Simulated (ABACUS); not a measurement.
Crystal: ZrO2.

```
Zr O
1.0
     5.14870    0.00000    0.00000
     0.00000    5.20230    0.00000
    -0.84776    0.00000    5.25516
Zr O
4 8
Direct
  0.27620 0.46030 0.70900
  0.72380 0.96030 0.79100
  0.72380 0.53970 0.29100
  0.27620 0.03970 0.20900
  0.06940 0.16850 0.84630
  0.93060 0.66850 0.65370
  0.93060 0.83150 0.15370
  0.06940 0.33150 0.34630
  0.44900 0.74410 0.97920
  0.55100 0.24410 0.52080
  0.55100 0.25590 0.02080
  0.44900 0.75590 0.47920
```

```yaml
Program: ABACUS 3.10.1
Task: single point
Functional: PBE
Potentials_or_basis: PseudoDojo NC SR 0.4.1 PBE standard
Cutoff: 1143 eV
Density_cutoff: 4572 eV
Basis: plane waves
k_mesh: 5 × 5 × 5
Occupations: fermi-dirac, width 0.05 eV
Spin: no spin polarisation
```

On this cell: pressure 4.5 GPa; largest force 0.138 eV/Å; band gap on the k mesh 3.69 eV, indirect (least direct gap 3.75 eV).

The same run follows on a disturbed copy (atoms moved at random, drawn with an rms of 0.05 Å):

```xyz
12
Lattice="5.1487 0.0000 0.0000 0.0000 5.2023 0.0000 -0.8478 0.0000 5.2552" Properties=species:S:1:pos:R:3 pbc="T T T"
Zr    0.8010    2.3979    3.7189
Zr    3.0639    4.9931    4.1358
Zr    3.5415    2.8325    1.5257
Zr    1.2618    0.1976    1.0978
O    -0.3930    0.8280    4.4265
O     4.2303    3.4607    3.4350
O     4.6424    4.3712    0.8200
O     0.0332    1.7152    1.8336
O     1.5215    3.9171    5.1905
O     2.3917    1.2504    2.7313
O     2.8093    1.3013    0.1287
O     1.9192    3.9220    2.5282
```

Problem. What changes?

Solution. The energy moves by +14.5 meV/atom; pressure 5.5 GPa; largest force 1.336 eV/Å; band gap on the k mesh 3.84 eV, indirect (least direct gap 3.88 eV).

Forces in eV/Å, atoms in the order of the input:
```
Zr   0.597 -0.429  0.413
Zr  -0.728  0.175  0.143
Zr  -1.171 -0.279 -0.261
Zr   0.173  0.151  0.221
O    0.906  0.818  0.003
O    0.337 -0.102  0.252
O    0.490 -0.211  0.198
O    0.581 -0.112 -0.083
O   -0.565 -0.995 -0.689
O   -0.259  0.169  0.119
O   -0.064  0.871 -0.305
O   -0.298 -0.055 -0.011
```

Stress tensor (GPa, compression positive):
```
 6.50 -0.21 -0.05
-0.21  5.85 -0.32
-0.05 -0.32  4.16
```

Caveats: there are fewer bands than atomic start orbitals, so a level may be missed at k points of high symmetry; an odd mesh through Γ misses points on the zone boundary, where band edges often lie.

Run times: of two timed runs behind this (PBE single point; inputs of 12 atoms), the shorter took 94 s of wall time and the longer 2.9 min, on 4 MPI ranks of AMD EPYC 9R45 (Zen 5). Launch command: `OMP_NUM_THREADS=1 mpirun -np 4 abacus > log`. The hosts were shared with other jobs, which can slow a run.
